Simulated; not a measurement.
GdIn₃ (Pm-3m); free moments from the typed start.

```
CELL_PARAMETERS angstrom
4.63934 0.00000 0.00000
0.00000 4.63934 0.00000
0.00000 0.00000 4.63934
ATOMIC_POSITIONS crystal
Gd 0.00000 0.00000 0.00000
In 0.50000 0.00000 0.50000
In 0.00000 0.50000 0.50000
In 0.50000 0.50000 0.00000
```

Geometry: a structure from the Materials Project; nothing is relaxed.

Functional, mesh and filling: PBE, 6×6×6 k mesh, Fermi–Dirac smearing of 0.05 eV. PAW means the program on its default frozen-core files. Site moments are integrated in spheres about the atoms. Start moments (μB): Gd1 -7.

The self-consistent cycle went as follows.

| iteration | Harris–Foulkes energy less the last (meV) | density residual (eV) | M (μB) | ∫|m| (μB) |
| --- | --- | --- | --- | --- |
| 1 | -1013.093 | 4.0e+00 | -6.7938 | 7.0602 |
| 2 | -354.926 | 1.8e+00 | -6.8602 | 7.0628 |
| 3 | 29.140 | 2.1e-01 | -6.9369 | 7.0749 |
| 4 | 55.635 | 4.9e-02 | -6.9665 | 7.1147 |
| 5 | 1.539 | 1.9e-02 | -7.0038 | 7.1711 |
| 6 | 1.717 | 5.5e-04 | -7.0237 | 7.2056 |
| 7 | 0.030 | 3.4e-05 | -7.0182 | 7.1965 |
| 8 | 0.013 | 7.2e-06 | -7.0177 | 7.1953 |
| 9 | 0.000 | 8.9e-07 | -7.0176 | 7.1953 |
| 10 | 0.000 | 3.5e-08 | -7.0176 | 7.1952 |
| 11 | 0.000 | 1.3e-09 | -7.0175 | 7.1952 |

Site moments (μB): Gd1 -7.00, In2 0.02, In3 0.02, In4 0.02. Cell moment -7.02 μB.

Without U a semilocal functional puts the f levels too near the Fermi level, which can change moments and the order of magnetic states; site and cell moments are spin moments. Spin–orbit coupling is left out although heavy atoms are present. With open f shells a run can end in a state that isn't the lowest. These are results for the start and cell typed. The real compound can order otherwise, in a larger cell, or not at all, since semilocal functionals without spin fluctuations often overstate magnetism; near a collapse of the moment, mesh and smearing move it by tens of per cent.

Timing: the run behind this (4 atoms in its input) took 2.4 s of wall time on 2 threads of AMD EPYC 9R45 (Zen 5), with a peak memory of 0.55 GiB. Launch command: `dft run input.yaml --threads 2 --pin off --max-ram 6144MiB --backend cpu --events-out ev --progress --plain --runs-dir out`. The host was shared, and the program was a development build.
